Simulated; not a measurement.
## Li₂CaGeO₄: ab initio molecular dynamics

All numbers below come from an electronic-structure code, DFT PBE, scalar-relativistic, plane waves, PAW. The runs took a 420 eV cutoff, a shifted (0.5, 0.5, 0.5 steps) 2×2×2 mesh and Fermi–Dirac smearing (0.02 eV). The mesh is coarse. No spin polarisation.

16 atoms, starting at 1.00 times the perfect crystal's volume (space group I-42m, the cell as given, not relaxed at this level); Langevin thermostat at 200 K (friction 0.005 fs⁻¹), fixed cell; 116 steps of 3 fs. The run is short and not equilibrated. The time step is on the long side.

First frame:

```
Li Ca Ge O
1.0
     5.14100    0.00000    0.00000
     0.00000    5.14100    0.00000
     0.00000    0.00000    6.59500
Li Ca Ge O
4 2 2 8
Cartesian
  0.0000 2.5705 1.6487
  2.5705 0.0000 4.9463
  2.5705 0.0000 1.6487
  0.0000 2.5705 4.9463
  0.0000 0.0000 3.2975
  2.5705 2.5705 0.0000
  0.0000 0.0000 0.0000
  2.5705 2.5705 3.2975
  1.0231 1.0231 0.9827
  3.5936 3.5936 4.2802
  3.5936 1.5474 2.3148
  1.0231 4.1179 5.6123
  1.5474 1.5474 4.2802
  4.1179 4.1179 0.9827
  1.5474 3.5936 2.3148
  4.1179 1.0231 5.6123
```

```yaml
Mean_temperature_over_the_second_half: 164 K
Mean_pressure_over_the_second_half_kinetic_part_included: 3.3 GPa
Mean_potential_energy_above_the_perfect_crystal_as_given_at_volume_ratio_1;_besides_heat_the_difference_comes_from_the_crystal's_own_forces_of_up_to_1.00_eV/Å_and_pressure_of_5.3_GPa;_its_own_run_had_another_smearing_without_effect_beside_its_gap: 11 meV/atom
Mean-square_drift_of_Ca_from_first_to_last_step_mean_shift_of_all_atoms_removed: 0.01 Å²
Mean-square_drift_of_Ge_from_first_to_last_step_mean_shift_of_all_atoms_removed: 0.00 Å²
Mean-square_drift_of_Li_from_first_to_last_step_mean_shift_of_all_atoms_removed: 0.01 Å²
Mean-square_drift_of_O_from_first_to_last_step_mean_shift_of_all_atoms_removed: 0.01 Å²
```

Pair distribution functions g(r), second half of the run, up to half the cell's height:

| r (Å) | Ca-O | Ge-O | Li-O |
| --- | --- | --- | --- |
| 1.65 | 0.0 | 0.0 | 0.0 |
| 1.75 | 0.0 | 17.7 | 0.0 |
| 1.85 | 0.0 | 4.4 | 3.0 |
| 1.95 | 0.0 | 0.0 | 9.7 |
| 2.05 | 0.0 | 0.0 | 5.2 |
| 2.15 | 0.0 | 0.0 | 0.1 |
| 2.25 | 2.0 | 0.0 | 0.0 |
| 2.35 | 6.4 | 0.0 | 0.0 |
| 2.45 | 3.2 | 0.0 | 0.0 |

Along the run (potential energy from its first value; pressure with the kinetic part):

```csv
t (fs),T (K),ΔE_pot (meV/atom),P (GPa)
0.0,188,0.0,5.5
12.0,126,8.0,1.4
24.0,112,12.7,0.7
36.0,140,4.3,4.2
48.0,116,6.7,5.0
60.0,88,11.4,2.0
72.0,124,8.8,1.6
84.0,136,8.0,4.2
96.0,166,6.6,4.8
108.0,116,12.5,2.1
120.0,147,7.2,1.7
132.0,127,10.8,4.6
144.0,129,9.3,3.9
156.0,163,7.3,1.8
168.0,126,9.4,2.1
180.0,145,6.7,3.8
192.0,167,7.0,4.3
204.0,150,11.4,2.1
216.0,129,15.8,2.1
228.0,119,15.2,4.3
240.0,166,7.9,4.0
252.0,184,7.2,2.1
264.0,149,14.1,2.7
276.0,170,9.4,4.1
288.0,169,10.3,3.8
300.0,145,15.7,2.6
312.0,208,9.5,3.0
324.0,188,12.1,4.0
336.0,206,12.5,3.6
348.0,214,16.7,2.6
```

Wall time of the runs with 16 atoms in the input: PBE single point, 0.99 s; PBE dynamics run, 78 s. They ran on 4 threads (processor not recorded). Launch command: `dft run input.yaml --threads 4 --pin off --max-ram 5120MiB --backend cpu --events-out ev --progress --plain --runs-dir out`. The times give a sense of scale, and aren't a controlled comparison. The program was a development build.
